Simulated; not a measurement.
Relax this structure to zero stress and force, keeping its symmetry:

```
Sn Te Se
1.0
     4.50451    0.00000    0.02126
     0.00000    4.22943    0.00000
    -0.04174    0.00000   11.59813
Sn Te Se
4 1 3
Cartesian
  2.4982 2.1147 4.4188
  4.0181 2.1147 10.2517
  1.7574 0.0000 7.2327
  0.5593 0.0000 1.2321
  0.0689 0.0000 4.1801
  2.3701 2.1147 1.6509
  4.4081 2.1147 7.5299
  2.1710 0.0000 9.9812
```

Computed with DFT PBE+D3(BJ), scalar-relativistic, plane waves, PAW.

Settings: cutoff 420 eV, Γ-centred mesh 8×8×4 on the computed 8-atom cell, Gaussian smearing of 0.02 eV; no spin polarisation.

Task: What does it relax to?

Result: The volume goes down by 0.04 Å³/atom to 27.58 Å³/atom, and the energy changes by under 0.1 meV/atom. Final structure:
```xyz
8
Lattice="4.5033 0.0000 0.0216 0.0000 4.2283 0.0000 -0.0408 0.0000 11.5884" Properties=species:S:1:pos:R:3 pbc="T T T"
Sn    2.4941    2.1141    4.4220
Sn    4.0201    2.1141   10.2452
Sn    1.7595    0.0000    7.2225
Sn    0.5586    0.0000    1.2287
Te    0.0685    0.0000    4.1726
Se    2.3705    2.1141    1.6539
Se    4.4071    2.1141    7.5237
Se    2.1719    0.0000    9.9715
```

Course of the relaxation (steps run on the plane waves of an earlier cell, and the basis is chosen afresh near the end, so energy and pressure can step there; trial steps that raised the energy were taken back; energies are free energies):

| step | largest force component (eV/Å) | P (GPa) | V (Å³/atom) |
| --- | --- | --- | --- |
| 1 | 0.013 | -0.02 | 27.62 |
| 2 | 0.013 | 0.01 | 27.56 |
| 3 | 0.003 | 0.00 | 27.58 |
| 4 | 0.003 | 0.00 | 27.58 |

 An atom lies near a switch of its D3 coefficient C6 between reference coordination numbers, so the dispersion energy changes steeply there and can make or shift the minimum.

Cost: 1 run of about 11 core-minutes, on Arm Neoverse V1 (shared hosts).